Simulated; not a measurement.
The system is TlIO3.

```
Tl I O
1.0
     3.15079    1.81911    2.65543
    -3.15079    1.81911    2.65543
     0.00000   -3.63822    2.65543
Tl I O
1 1 3
Direct
  0.00875 0.00875 0.00875
  0.50187 0.50187 0.50187
  0.46190 0.46190 0.90329
  0.46190 0.90329 0.46190
  0.90329 0.46190 0.46190
```

The cell comes from a database or a generator and needn't be the stable form of this composition.

Base run:

- Program: an electronic-structure code
- Functional: PBEsol
- Potentials or basis: built-in PAW
- Cutoff: 420 eV
- Density cutoff: 1680 eV
- k mesh: 6 × 6 × 6
- Occupations: fermi-dirac, width 0.05 eV
- Spin: spin-orbit coupling, no magnetisation

Its results: band gap on the k mesh 2.51 eV, indirect (least direct gap 2.53 eV); pressure 0.7 GPa; largest force 0.699 eV/Å.

Task: The run is repeated on the same cell with these changes: spin from spin-orbit coupling, no magnetisation to no spin polarisation; potential files from those of the base run to others of the same set. What comes out?

Result: Band gap on the k mesh 2.72 eV, direct; pressure 0.7 GPa; largest force 0.652 eV/Å.

Spin-orbit coupling splits the band edges, which narrows the gap.

Caveats: the PAW data sets come from PBE, with cores solved anew for the run's functional, which leaves a small shift of forces and pressure; the k mesh misses the band edges, so the gap on the mesh is wider than the one along the path (some runs); spin-orbit coupling is left out, which as a rule narrows the gap of such compounds by several tenths of an eV (some runs).

Not every run made on this cell is shown here.

Wall-clock times with 5 atoms in the input: PBEsol band structure, 27 s; PBEsol band structure with spin-orbit coupling, 99 s. They ran on 2 threads of Arm Neoverse V2. Launch command: `dft run input.yaml --threads 2 --pin off --max-ram 5632MiB --backend cpu --events-out ev --progress --plain --runs-dir out`. The times give a sense of scale, and aren't a controlled comparison. The hosts were shared, so the times are rough. The program was a development build.
